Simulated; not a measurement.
ZrS:

```
Zr S
1.0
     0.00000    2.62500    2.62500
     2.62500    0.00000    2.62500
     2.62500    2.62500    0.00000
Zr S
1 1
Direct
  0.00000 0.00000 0.00000
  0.50000 0.50000 0.50000
```

Base run:

* Program: an electronic-structure code
* Functional: PBEsol
* Potentials or basis: all-electron LAPW, scalar-relativistic
* Cutoff: 212 eV (chosen from the basis error)
* Basis error allowed: 0.001 eV/atom
* k mesh: 9 × 9 × 9
* Occupations: fermi-dirac, width 0.05 eV
* Spin: no spin polarisation

Its results: pressure -6.4 GPa.

Q: The run is repeated on the same cell with these changes: functional from PBEsol to RPBE. What comes out?

A: Pressure 0.9 GPa.

RPBE binds less tightly than PBEsol, so the same cell stands under more pressure.

Cost: of two timed runs behind this (inputs of 2 atoms), the shorter took 7.6 s of wall time and the longer 11 s, on one thread of Arm Neoverse V2. The hosts were shared, so the times are rough. The program was a development build.
